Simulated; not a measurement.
All numbers below come from DFT PBE, scalar-relativistic, plane waves, PAW, and for the lanthanide a 4f-in-core norm-conserving potential. Settings: cutoff 770 eV, Γ-centred meshes spaced at most about 0.3 Å⁻¹, and about 0.25 Å⁻¹ or finer for metals (2π included), Gaussian smearing. No spin polarisation.

Temperature and zero-point effects are left out.

Problem. Which of these relaxed structures of ErBi is the lowest in energy?
A.

```xyz
4
Lattice="0.0000 3.8942 3.8942 3.8942 0.0000 3.8942 3.8942 3.8942 0.0000" Properties=species:S:1:pos:R:3 pbc="T T T"
Er    0.0000    0.0000    0.0000
Er    1.9471    1.9471    1.9471
Bi    5.8413    5.8413    5.8413
Bi    3.8942    3.8942    3.8942
```

B.

```xyz
2
Lattice="0.0000 3.1383 3.1383 3.1383 0.0000 3.1383 3.1383 3.1383 0.0000" Properties=species:S:1:pos:R:3 pbc="T T T"
Er    3.1383    3.1383    3.1383
Bi    0.0000    0.0000    0.0000
```

Solution. B. The other, A, lies 0.69 eV/atom higher. Forms: B rock salt type, Fm-3m; A NaTl (B32) type, Fd-3m. Counting all near atoms (those within 1.25 times the shortest distance at each site; a plus sign parts nearer from farther groups): B has Er 6, Bi 6; A has Er 8+6, Bi 8+6. Origin: A, invented; B, reached from a Materials Project cell, among other starts.

These runs have no spin–orbit coupling, which can matter for Bi. Cells relaxed within their symmetry can be saddle points. Some structure types and database cells were kept out of the candidates from the start, so a known form may be missing.

The lanthanide is trivalent by construction, without f bands, f moments or other valences.
